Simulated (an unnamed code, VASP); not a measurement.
# B27P27H (start site: H_i (antibonding, by P)) in two plane-wave programs

One calculation is typed for both programs; each brings its own data sets. How far apart do they land? Of the first pair: The structure shown is the start of the unnamed-code relaxation below; VASP solves that cell, so the two are compared at the walk's first step.

Program: the unnamed code. Level of theory: plane waves, with VASP 6.6.1 beside it; r2SCAN. Results are calculated unless marked as measured.

**1. The structure**

The cell holds 55 atoms: 27 B, 27 P and 1 H. Its edges and angles: a = 9.767 Å, b = 9.767 Å, c = 9.767 Å, α = 60.0°, β = 60.0°, γ = 60.0°. It derives from BP (BP (F-43m)). Nearest the centre at fractional (0.189, 0.523, 0.523): H55 at 0.05 Å, P32 at 1.44 Å, B17 at 2.03 Å, B9 at 2.06 Å, B15 at 2.08 Å, P29 at 2.21 Å, P31 at 2.22 Å, P50 at 2.23 Å.

Structure file:

```cif
data_structure
_symmetry_space_group_name_H-M 'P 1'
_symmetry_Int_Tables_number 1
_cell_length_a 9.7674
_cell_length_b 9.7674
_cell_length_c 9.7674
_cell_angle_alpha 60.000
_cell_angle_beta 60.000
_cell_angle_gamma 60.000
_cell_volume 658.91
loop_
_atom_site_label
_atom_site_type_symbol
_atom_site_fract_x
_atom_site_fract_y
_atom_site_fract_z
_atom_site_occupancy
B1 B 0.99524 0.00511 0.99850 1
B2 B 0.99936 0.00175 0.32786 1
B3 B 0.99643 0.00243 0.67131 1
B4 B 0.00513 0.32978 0.99674 1
B5 B 0.99547 0.33243 0.33891 1
B6 B 0.99415 0.33385 0.67070 1
B7 B 0.99721 0.66879 0.00480 1
B8 B 0.99994 0.66964 0.32744 1
B9 B 0.99412 0.66674 0.66886 1
B10 B 0.33774 0.00145 0.99969 1
B11 B 0.33377 0.00439 0.32766 1
B12 B 0.32999 0.00612 0.66528 1
B13 B 0.33475 0.32711 0.00270 1
B14 B 0.33020 0.33130 0.33946 1
B15 B 0.33889 0.32874 0.66614 1
B16 B 0.32735 0.66692 0.00263 1
B17 B 0.32989 0.66687 0.33076 1
B18 B 0.33600 0.67104 0.66232 1
B19 B 0.66767 0.99711 0.00548 1
B20 B 0.66043 0.00197 0.33499 1
B21 B 0.66463 0.00571 0.66694 1
B22 B 0.66600 0.33625 0.00340 1
B23 B 0.66490 0.33845 0.32870 1
B24 B 0.67287 0.33189 0.66381 1
B25 B 0.66517 0.66716 0.00547 1
B26 B 0.67134 0.66423 0.32889 1
B27 B 0.66114 0.66775 0.67121 1
P28 P 0.24794 0.25426 0.25262 1
P29 P 0.25412 0.25192 0.58291 1
P30 P 0.25537 0.24614 0.91785 1
P31 P 0.25008 0.58823 0.25035 1
P32 P 0.25350 0.57740 0.58354 1
P33 P 0.24733 0.57895 0.92095 1
P34 P 0.25444 0.91637 0.25140 1
P35 P 0.24414 0.91923 0.58672 1
P36 P 0.24585 0.91594 0.91573 1
P37 P 0.58252 0.25581 0.24584 1
P38 P 0.57939 0.25066 0.58891 1
P39 P 0.57850 0.25524 0.91559 1
P40 P 0.58320 0.58157 0.24607 1
P41 P 0.58317 0.58560 0.58703 1
P42 P 0.58521 0.57780 0.92090 1
P43 P 0.58091 0.92015 0.25359 1
P44 P 0.57938 0.91727 0.58893 1
P45 P 0.58425 0.91441 0.92211 1
P46 P 0.92109 0.25114 0.24438 1
P47 P 0.92207 0.25081 0.58149 1
P48 P 0.91383 0.25587 0.91351 1
P49 P 0.92032 0.58258 0.25269 1
P50 P 0.91709 0.58798 0.57782 1
P51 P 0.91636 0.58822 0.91738 1
P52 P 0.91183 0.92096 0.25255 1
P53 P 0.91548 0.92110 0.57810 1
P54 P 0.92242 0.91275 0.91682 1
H55 H 0.18618 0.51860 0.52533 1
```

**2. The unnamed code: relaxation, r2SCAN**

The unnamed code runs on its PAW soft_1 files.

The two programs are compared at the cell with which this relaxation starts, whose forces are those of its first step.

Contents of input.yaml:

```yaml
crystal:
  lattice:
    - [0.0, 2.30220819, 2.30220819]
    - [2.30220819, 0.0, 2.30220819]
    - [2.30220819, 2.30220819, 0.0]
  atoms:
    - { symbol: B, position: [0.0, 0.0, 0.0] }
    - { symbol: P, position: [0.75, 0.75, 0.75] }
  supercell: [3, 3, 3]
  defects:
    - { interstitial: { symbol: H, position: [0.189277, 0.522611, 0.522611] } }
basis:
  ecutwfc: 500
  xc_grid: 2
hamiltonian:
  xc: r2scan
  pseudopotentials: { kind: paw, paw: { folder: soft_1 } }
kpoints:
  mp_grid: { grid: [2, 2, 2], shift: [0.5, 0.5, 0.5] }
magnetization:
  spin_polarized: true
  initial_magnetization: 1
  spin_locking: { lock_magnetization: hard }
scf:
  occupations: { method: fixed }
  max_iter: 80
output:
  forces: true
  charged_corrections: { epsilon: 9.31, static_epsilon: 9.42 }
relax:
  f_tol: 0.02
  max_steps: 80
  random_displacement: { amplitude: 0.05, seed: 9666 }
checkpoint:
  write: "../q0_M1.relax.run"
  compress: false
  write_wavefunctions: true
  write_every: 100000
```

On the command line:

```sh
> dft run input.yaml --threads 4 --pin off --max-ram 7536MiB --backend cpu --events-out ev --progress --plain --runs-dir out
```

Numbers of over 12 decimals in the logs are rounded to 6 here.

The log of the run:

```text
Warning: This run holds its total moment fixed (magnetization.spin_locking.lock_magnetization: hard) and mixes its density by anderson or broyden (scf.mixing.algorithm, typed or taken by auto). Slabs with a fixed moment have converged under broyden above another state at the same moment, at the default mixing steps and at smaller ones, and under scf.lower_state_search: standard, light or off a state that such a mixer [...]
Engine: dft, aarch64-unknown-linux-gnu
Pseudopotentials: kind: paw
Pseudopotential: B, paw, valence charge 3, recommended cutoff 500 eV (meta_gga), soft_1/B.paw
Pseudopotential: P, paw, valence charge 5, recommended cutoff 500 eV (meta_gga), soft_1/P.paw
Pseudopotential: H, paw, valence charge 1, recommended cutoff 500 eV (meta_gga), soft_1/H.paw
Functional definition: r2SCAN
  parameter k0 = 0.174
  parameter k1 = 0.065
  parameter a1 = 4.9479
  exchange = r2scan_x(k0 = k0, k1 = k1, a1 = a1)
  correlation = r2scan_c
Crystal: 55 atoms, lattice volume = 658.912 Å³
Basis set: ecut = 500 eV, 16625 PW (Γ), exchange–correlation on 144×144×144 points (8 copies of the dense FFT grid, shifted against one another)
Bands: 164, of which v1, the nominal top of the filled ones, is band 109 counted from 1 (108 counted from 0)
Symmetry: 1 space group operations
k-points: 4 of 8 (time reversal used)
Non-local potential: B, projectors of the file, l = 0: 2, l = 1: 2, l = 2: 1
Non-local potential: P, projectors of the file, l = 0: 2, l = 1: 2, l = 2: 1
Non-local potential: H, projectors of the file, l = 0: 2, l = 1: 1
PAW form: soft (Blöchl's): semilocal exchange-correlation on the pseudo side does not see the compensation charge
PAW frozen core: B, regenerated for the run's functional (the file was generated under x = pbe(κ = 0.804, μ = 0.219515), c = pbe(β = 0.066725))
PAW frozen core: P, regenerated for the run's functional (the file was generated under x = pbe(κ = 0.804, μ = 0.219515), c = pbe(β = 0.066725))
PAW one-centre angular grid: B, 302 points (default); XC on 223 of its mesh's 2233 points in the sphere
PAW one-centre angular grid: P, 302 points (default); XC on 160 Gauss nodes
PAW one-centre angular grid: H, 302 points (default); XC on 160 Gauss nodes
Initial density: superposition of atomic densities (chi_scale 0.1, normalization cell)
Starting moments: Σ|m| = 1 μB on 55 of 55 sites
Initial wavefunctions: pseudopotential atomic-orbital guess
Functional: x = r2scan, c = r2scan; τ floored in thin density (d = 2e-4 eV/Å³)
SCF iter   1: F=—  HF=-24769.851791 eV  |F-HF|=—  |Δ(HF+E_count)|=         —  Δρ=4.01e-2 (↑4.01e-2 ↓3.95e-2)  dr2=4.40e1  dr2_τ=1.26e0  dr2_m=8.57e-2  M=1.000 μB ∫|m|=1.005 μB  β_m=1.20  ethr=3.10e-3  ⟨swp⟩=5.8  Hψ=4694  notcnv=0  defer=402
preconditioner: auto → Resta (q_TF=auto, 2.267 Å⁻¹)  ε∞=4.5  [insulator: Δε(μ)=0.346 eV  Ē_g=11.436 eV  n_scr=136 (ndim 8)  ℏωp=21.3 eV  f_vac=0.000  ε∞_Penn≈4.5]
spin=Collinear: Resta preconditioning applied to the charge; magnetization (m = ρ↑ − ρ↓) channel mixes plain (no charge-response kernel on spin).
SCF iter   2: F=—  HF=-24764.295639 eV  |F-HF|=—  |Δ(HF+E_count)|=    5.56e0  Δρ=2.76e-2 (↑2.76e-2 ↓2.74e-2)  dr2=1.99e1  dr2_τ=4.25e-2  dr2_m=3.86e-3  M=1.000 μB ∫|m|=1.116 μB  β_m=1.20  ethr=3.10e-3  ⟨swp⟩=2.5  Hψ=2123  notcnv=0  defer=408  κ⁻¹=1.0e0(r=1)
SCF iter   3: F=—  HF=-24761.667998 eV  |F-HF|=—  |Δ(HF+E_count)|=    2.63e0  Δρ=1.02e-2 (↑1.00e-2 ↓1.02e-2)  dr2=2.44e0  dr2_τ=9.21e-3  dr2_m=3.34e-3  M=1.000 μB ∫|m|=1.227 μB  β_m=1.20  ethr=3.10e-3  ⟨swp⟩=2.5  Hψ=1855  notcnv=0  defer=402  κ⁻¹=6.6e-2(r=2)
SCF iter   4: F=—  HF=-24761.631331 eV  |F-HF|=—  |Δ(HF+E_count)|=   3.67e-2  Δρ=4.86e-3 (↑4.85e-3 ↓4.86e-3)  dr2=6.50e-1  dr2_τ=1.74e-3  dr2_m=5.40e-4  M=1.000 μB ∫|m|=1.189 μB  β_m=1.20  ethr=1.13e-3  ⟨swp⟩=3.5  Hψ=1718  notcnv=0  defer=426  κ⁻¹=8.2e-3(r=3)
SCF iter   5: F=—  HF=-24761.600522 eV  |F-HF|=—  |Δ(HF+E_count)|=   3.08e-2  Δρ=1.03e-3 (↑1.03e-3 ↓1.03e-3)  dr2=1.41e-2  dr2_τ=4.00e-4  dr2_m=1.54e-3  M=1.000 μB ∫|m|=1.135 μB  β_m=1.20  ethr=3.00e-4  ⟨swp⟩=2.5  Hψ=1827  notcnv=0  defer=428  κ⁻¹=2.3e-4(r=4)
SCF iter   6: F=—  HF=-24761.610318 eV  |F-HF|=—  |Δ(HF+E_count)|=   9.80e-3  Δρ=6.63e-4 (↑6.63e-4 ↓6.43e-4)  dr2=5.29e-3  dr2_τ=1.51e-4  dr2_m=6.07e-5  M=1.000 μB ∫|m|=1.163 μB  β_m=1.20  ethr=6.51e-6  ⟨swp⟩=3.5  Hψ=1897  notcnv=0  defer=428  κ⁻¹=1.2e-4(r=5)
[...]
k-point 2 ↑: bands = [... 105 lower, 7.4515, 7.8775, 8.0760, 8.2600, 10.5354, 11.2735, 11.3553, 11.3918, ... 51 higher]
  k-point 3 ↓: bands = [... 105 lower, 7.4710, 7.9144, 8.0963, 9.5203, 10.6197, 11.2884, 11.3703, 11.4047, ... 51 higher]
--- Relaxed structure (5 steps of the walk, 5 accepted, 0 SCFs on fresh bases) ---
  F+E_penalty+E_count = -24763.01696919 eV   max|allowed force component| = 1.123e-2 eV/Å
  atoms:
    - { symbol: B, position: [-0.000245097, 0.00123276, 0.000865727] }
    - { symbol: P, position: [0.249856, 0.251073, 0.250708] }
    - { symbol: B, position: [-0.000230042, 0.00115519, 0.334239] }
    - { symbol: P, position: [0.249892, 0.250782, 0.584363] }
    - { symbol: B, position: [-0.000280339, 0.00129459, 0.667582] }
    - { symbol: P, position: [0.249872, 0.250829, 0.918100] }
    - { symbol: B, position: [-0.000226485, 0.334606, 0.00078519] }
    - { symbol: P, position: [0.249894, 0.584727, 0.250414] }
    - { symbol: B, position: [-0.000192148, 0.334642, 0.334276] }
    - { symbol: P, position: [0.249190, 0.584017, 0.583655] }
    - { symbol: B, position: [-0.00127318, 0.333566, 0.668686] }
    - { symbol: P, position: [0.249745, 0.584579, 0.917325] }
    - { symbol: B, position: [-0.000280932, 0.667948, 0.000927098] }
    - { symbol: P, position: [0.249870, 0.918467, 0.250465] }
    - { symbol: B, position: [-0.00127242, 0.669049, 0.333198] }
    - { symbol: P, position: [0.249748, 0.917687, 0.584219] }
    - { symbol: B, position: [-0.00249602, 0.669664, 0.669297] }
    - { symbol: P, position: [0.249759, 0.917757, 0.917391] }
    - { symbol: B, position: [0.333075, 0.00118441, 0.000818723] }
    - { symbol: P, position: [0.583373, 0.251010, 0.250638] }
    - { symbol: B, position: [0.333115, 0.00129114, 0.334190] }
    - { symbol: P, position: [0.583632, 0.250834, 0.584338] }
    - { symbol: B, position: [0.333319, 0.000278609, 0.667788] }
    - { symbol: P, position: [0.583070, 0.251205, 0.917538] }
    - { symbol: B, position: [0.333114, 0.334552, 0.000927874] }
    - { symbol: P, position: [0.583631, 0.584703, 0.250466] }
    - { symbol: B, position: [0.334205, 0.333569, 0.333205] }
    - { symbol: P, position: [0.582849, 0.584586, 0.584221] }
    - { symbol: B, position: [0.334815, 0.332346, 0.669290] }
    - { symbol: P, position: [0.582924, 0.584587, 0.917401] }
    - { symbol: B, position: [0.333317, 0.668152, -8.686747598818378e-5] }
    - { symbol: P, position: [0.583070, 0.917905, 0.250838] }
    - { symbol: B, position: [0.334811, 0.669655, 0.331983] }
    - { symbol: P, position: [0.582926, 0.917763, 0.584222] }
    - { symbol: B, position: [0.333369, 0.668214, 0.667855] }
    - { symbol: P, position: [0.583044, 0.917878, 0.917511] }
    - { symbol: B, position: [0.666401, 0.00123216, 0.000867075] }
    - { symbol: P, position: [0.916410, 0.251245, 0.250874] }
    - { symbol: B, position: [0.666397, 0.00123798, 0.334217] }
    - { symbol: P, position: [0.916238, 0.251078, 0.584321] }
    - { symbol: B, position: [0.666349, 0.00118953, 0.667542] }
    - { symbol: P, position: [0.916172, 0.251002, 0.917846] }
    - { symbol: B, position: [0.666398, 0.334586, 0.000871004] }
    - { symbol: P, position: [0.916237, 0.584690, 0.250709] }
    - { symbol: B, position: [0.666315, 0.334608, 0.334241] }
    - { symbol: P, position: [0.915949, 0.584730, 0.584363] }
    - { symbol: B, position: [0.666457, 0.334556, 0.667584] }
    - { symbol: P, position: [0.915996, 0.584704, 0.918102] }
    - { symbol: B, position: [0.666347, 0.667910, 0.000822633] }
    - { symbol: P, position: [0.916170, 0.918214, 0.250635] }
    - { symbol: B, position: [0.666454, 0.667950, 0.334192] }
    - { symbol: P, position: [0.915996, 0.918471, 0.584335] }
    - { symbol: B, position: [0.665435, 0.668160, 0.667796] }
    - { symbol: P, position: [0.916374, 0.917902, 0.917537] }
    - { symbol: H, position: [0.170661, 0.505678, 0.505250] }
```

Wall time 6.5 min (4 threads of Arm Neoverse V1, shared host); peak memory 3.7 GiB.

In the SCF lines HF is the Harris–Foulkes energy and dr2 the Hartree energy of the density residual, in eV; the loop may stop once dr2 is under the threshold and the program's other checks hold. Hψ counts applications of the Hamiltonian.

**3. VASP: single point, r2SCAN, start cell, pair 1**

The same cell, functional and mesh now go to VASP, with its own data sets.

Lines of VASP's logs that name or quote its potential files are left out.

Contents of INCAR:

```
SYSTEM = B27P27H
PREC = Accurate
ENCUT = 460
EDIFF = 1E-06
NELM = 200
ISMEAR = 0
SIGMA = 0.01
LREAL = Auto
ALGO = Normal
METAGGA = R2SCAN
LASPH = .TRUE.
NBANDS = 152
ISPIN = 2
MAGMOM = 0 0 0 0 0 0.01 0 0.01 0.02 0 0 0.03 0 0.01 0.02 0.03 0.02 0.05 0 0 0 0 0 0 0 0 0.03 0 0.01 0 0.01 0.01 0 0 0 -0 0 0 0 0 0 -0 0 -0 -0 -0 0 0 0 0.01 0 0 0 0 0.38
LORBIT = 11
LWAVE = .FALSE.
LCHARG = .FALSE.
ISIF = 2
ISYM = 0
NUPDOWN = 1
GGA_COMPAT = .FALSE.
LMIXTAU = .TRUE.
KPAR = 4
```

Contents of POSCAR:

```
B27P27H
1.0
    0.0000000000      6.9066245691      6.9066245691
    6.9066245691      0.0000000000      6.9066245691
    6.9066245691      6.9066245691      0.0000000000
B P H
27 27 1
Direct
    0.9952366022      0.0051116142      0.9984975295
    0.9993642336      0.0017454257      0.3278620370
    0.9964332794      0.0024260766      0.6713083871
    0.0051260930      0.3297762861      0.9967408103
    0.9954717388      0.3324318525      0.3389073746
    0.9941538012      0.3338457849      0.6707017956
    0.9972119521      0.6687947135      0.0047959752
    0.9999441840      0.6696373103      0.3274412091
    0.9941228889      0.6667384268      0.6688578413
    0.3377437092      0.0014500571      0.9996853745
    0.3337696985      0.0043936079      0.3276587539
    0.3299931069      0.0061156502      0.6652787413
    0.3347469487      0.3271132631      0.0026954556
    0.3302040638      0.3312969276      0.3394608287
    0.3388879729      0.3287413377      0.6661358170
    0.3273497752      0.6669185438      0.0026251608
    0.3298877009      0.6668657684      0.3307597622
    0.3360048714      0.6710379946      0.6623199878
    0.6676736159      0.9971134959      0.0054838655
    0.6604260090      0.0019667350      0.3349896142
    0.6646313194      0.0057093012      0.6669417099
    0.6659971096      0.3362492020      0.0034009377
    0.6648971511      0.3384530282      0.3287039823
    0.6728734787      0.3318930220      0.6638087034
    0.6651684848      0.6671632364      0.0054715584
    0.6713385031      0.6642292417      0.3288885877
    0.6611370655      0.6677533220      0.6712100033
    0.2479442719      0.2542550246      0.2526192039
    0.2541213124      0.2519225539      0.5829059419
    0.2553717786      0.2461432474      0.9178496582
    0.2500770069      0.5882294541      0.2503476167
    0.2535016175      0.5774026748      0.5835414188
    0.2473289930      0.5789469892      0.9209473363
    0.2544353588      0.9163659378      0.2514039214
    0.2441382159      0.9192326782      0.5867180067
    0.2458545391      0.9159356987      0.9157285063
    0.5825201529      0.2558094743      0.2458410737
    0.5793880875      0.2506644140      0.5889121320
    0.5785020541      0.2552389351      0.9155861068
    0.5831989215      0.5815743942      0.2460730250
    0.5831660545      0.5856008184      0.5870284333
    0.5852148846      0.5778046077      0.9209038998
    0.5809136518      0.9201450631      0.2535873323
    0.5793750565      0.9172742686      0.5889303754
    0.5842490003      0.9144065146      0.9221117257
    0.9210879984      0.2511435192      0.2443830533
    0.9220719088      0.2508128946      0.5814888966
    0.9138280121      0.2558650731      0.9135145449
    0.9203187369      0.5825773444      0.2526936252
    0.9170870570      0.5879792595      0.5778156841
    0.9163558026      0.5882160612      0.9173824980
    0.9118270346      0.9209621772      0.2525510085
    0.9154835241      0.9211016085      0.5780981665
    0.9224175190      0.9127481068      0.9168234695
    0.1861753867      0.5185995654      0.5253313632
```

Contents of KPOINTS:

```
Points of the shifted mesh
8
Reciprocal
 0.2500000000  0.2500000000  0.2500000000 1
 0.2500000000  0.2500000000  0.7500000000 1
 0.2500000000  0.7500000000  0.2500000000 1
 0.2500000000  0.7500000000  0.7500000000 1
 0.7500000000  0.2500000000  0.2500000000 1
 0.7500000000  0.2500000000  0.7500000000 1
 0.7500000000  0.7500000000  0.2500000000 1
 0.7500000000  0.7500000000  0.7500000000 1
```

Potentials, in the order of the species: B, P and H (PBE family, release 64).

On the command line:

```sh
> mpirun -np 8 vasp_std
```

The log of the run:

```text
[banner, memory and clock lines left out]
running    8 mpi-ranks, on    1 nodes
[...]
|                                                                             |
|           W    W    AA    RRRRR   N    N  II  N    N   GGGG   !!!           |
|           W    W   A  A   R    R  NN   N  II  NN   N  G    G  !!!           |
|           W    W  A    A  R    R  N N  N  II  N N  N  G       !!!           |
|           W WW W  AAAAAA  RRRRR   N  N N  II  N  N N  G  GGG   !            |
|           WW  WW  A    A  R   R   N   NN  II  N   NN  G    G                |
|           W    W  A    A  R    R  N    N  II  N    N   GGGG   !!!           |
|                                                                             |
|     For optimal performance we recommend to set                             |
|       NCORE = 2 up to number-of-cores-per-socket                            |
|     NCORE specifies how many cores store one orbital (NPAR=cpu/NCORE).      |
|     This setting can greatly improve the performance of VASP for DFT.       |
[...]
|                                                                             |
|     You enforced a specific xc type in the INCAR file but a different       |
|     [... a line on the potential file left out ...]
|     I HOPE YOU KNOW WHAT YOU ARE DOING!                                     |
|                                                                             |

 LDA part: xc-table for (None), standard interpolation
 POSCAR, INCAR and KPOINTS ok, starting setup
[...]
entering main loop
       N       E                     dE             d eps       ncg     rms          rms(c)
DAV:   1     0.493538087117E+03    0.49354E+03   -0.90622E+04  4864   0.119E+03
DAV:   2    -0.452920147460E+03   -0.94646E+03   -0.89355E+03  5904   0.214E+02
DAV:   3    -0.513377626920E+03   -0.60457E+02   -0.59553E+02  6000   0.509E+01
DAV:   4    -0.514719198302E+03   -0.13416E+01   -0.13312E+01  6136   0.793E+00
[...]
DAV:  18    -0.465865301992E+03   -0.45379E-05   -0.81523E-07  3184   0.258E-03    0.646E-03
DAV:  19    -0.465865308570E+03   -0.65778E-05   -0.31334E-06  4496   0.477E-03    0.162E-03
DAV:  20    -0.465865308571E+03   -0.16698E-08   -0.29125E-07  3032   0.145E-03
   1 F= -.46586531E+03 E0= -.46586531E+03  d E =-.193172E-14  mag=     1.0000
```

From OUTCAR (step 3):

```text
  FREE ENERGIE OF THE ION-ELECTRON SYSTEM (eV)
  ---------------------------------------------------
  free  energy   TOTEN  =      -465.8653085713 eV

  energy  without entropy=     -465.8653085713  energy(sigma->0) =     -465.86530857

 magnetization (x)
# of ion       s       p       d       tot
------------------------------------------
    1        0.000   0.000   0.000   0.001
    2        0.002   0.001   0.000   0.003
    3        0.000   0.000   0.000   0.000
    4        0.003   0.001   0.000   0.004
    5        0.001   0.000   0.000   0.001
    6        0.002   0.004   0.000   0.006
    7        0.000   0.000   0.000   0.000
    8        0.001   0.002   0.000   0.003
    9        0.014   0.029   0.000   0.043
   10        0.002   0.004   0.000   0.006
   11        0.000   0.000   0.000   0.001
   12        0.005   0.013   0.000   0.018
   13        0.000   0.000   0.000   0.000
[...]
--------------------------------------------------
tot          0.297   0.211   0.000   0.508

[... 1 further part left out ...]
```

The run ends at a pressure of -6.13 GPa, with forces up to 1.8 eV/Å.

**4. Differences**

Known differences besides the potentials themselves: VASP starts from the moments at which the unnamed code ended; VASP keeps PBE cores, the unnamed code makes them for the functional; fixed occupations in the unnamed code, narrow Gaussian smearing in VASP; the cutoff is 500 eV in the unnamed code and 460 eV in VASP (PREC = Accurate, projectors in real space). Total energies have different zeros and are not compared.

Forces on 9 of the 55 atoms, those with the largest forces and the largest differences (eV/Å; atoms numbered as in POSCAR):

```
atom         unnamed x, y, z            VASP x, y, z
 B17     0.435, 0.970, 1.470     0.431, 0.968, 1.467
 P31  -0.831, -0.735, -1.109  -0.828, -0.732, -1.109
 P32    0.738, -0.383, 0.392    0.719, -0.399, 0.375
 P38   -1.014, -0.079, 1.298   -1.015, -0.082, 1.297
 P39    -0.773, 1.376, 0.248    -0.770, 1.374, 0.245
 P41  -1.139, -0.622, -0.046  -1.128, -0.626, -0.052
 P42    0.990, -0.953, 0.564    0.986, -0.949, 0.564
 P54   1.230, -0.787, -0.398   1.227, -0.785, -0.394
 H55  -0.736, -0.934, -0.876  -0.728, -0.925, -0.867
```

The forces differ by 4.1 meV/Å r.m.s., which is 0.6 % of the r.m.s. force of 0.638 eV/Å (both taken over all components). Moments aren't recorded for both runs of this pair, so they may hold unlike magnetic states.

**5. The unnamed code: relaxation, r2SCAN**

This run makes the geometry at which the two programs are then compared.

The structure compared here is the end of the unnamed-code relaxation.

This is the run of step 2 again, met here at its other cell.

(Part 1 of 2 ends here.)

[Lines on the potential files, build, host, timing and source positions are cut from VASP's logs without a mark.]

[Logs are printed without paths, hosts, clocks, repeated set-up lines and the standing remarks that a program may print on its own settings, such as how far it seeks lower states.]

[Hosts, paths, dates, database ids (printed as entryN), source tags and the programs' standing remarks are cut or masked in the printed files.]

[VASP runs that did not converge can be left out without a line of their own.]
